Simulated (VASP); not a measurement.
# MgZnO2: single point with PBE

MgZnO2:

```xyz
4
Lattice="3.2607 0.0000 0.0000 -1.6303 2.8238 0.0000 0.0000 0.0000 5.1291" Properties=species:S:1:pos:R:3 pbc="T T T"
Mg    0.0000    1.8826    2.5481
Zn    1.6303    0.9413    0.0149
O     0.0000    1.8826    4.5317
O     1.6303    0.9413    1.9941
```

The cell comes from a database or a generator and needn't be the stable form of this composition.

```yaml
Program: VASP 6.6.1
Task: single point
Functional: PBE
Potentials_or_basis: VASP PAW PBE potentials, release 64 (Mg, Zn, O)
Cutoff: 520 eV
k_mesh: 12 × 12 × 6
Occupations: fermi-dirac, width 0.02 eV
Spin: no spin polarisation
```

```yaml
Pressure: 5.2 GPa
Largest_force: 0.168 eV/Å
Band_gap_on_the_k_mesh: 1.81 eV, direct
```

Forces on the atoms (eV/Å):
```
Mg   0.000  0.000 -0.021
Zn   0.000  0.000 -0.002
O    0.000  0.000 -0.145
O    0.000  0.000  0.168
```

Levels at points of the mesh, in eV from the valence-band top:
| k point | band 9 | band 10 | band 11 | band 12 | band 13 | band 14 | band 15 | band 16 | band 17 | band 18 |
| --- | --- | --- | --- | --- | --- | --- | --- | --- | --- | --- |
| (0.00, 0.00, 0.00) | -1.35 | -1.35 | -0.23 | 0.00 | 0.00 | 1.81 | 6.83 | 9.01 | 13.36 | 13.36 |
| (0.50, 0.00, 0.00) | -2.82 | -2.53 | -2.02 | -1.30 | -0.80 | 6.59 | 7.28 | 7.82 | 9.96 | 12.01 |
| (0.00, 0.00, 0.50) | -1.36 | -1.26 | -1.26 | -0.05 | -0.05 | 3.94 | 5.06 | 11.35 | 11.52 | 13.10 |
| (0.50, 0.00, 0.50) | -2.99 | -1.75 | -1.69 | -1.08 | -0.79 | 6.16 | 6.57 | 8.80 | 10.10 | 11.42 |

Run time: 2.3 min on 1 thread of Intel(R) Xeon(R) Platinum 8375C CPU @ 2.90GHz (Ice Lake) (shared host), peak memory 0.23 GiB.

A k mesh can miss the band edges.
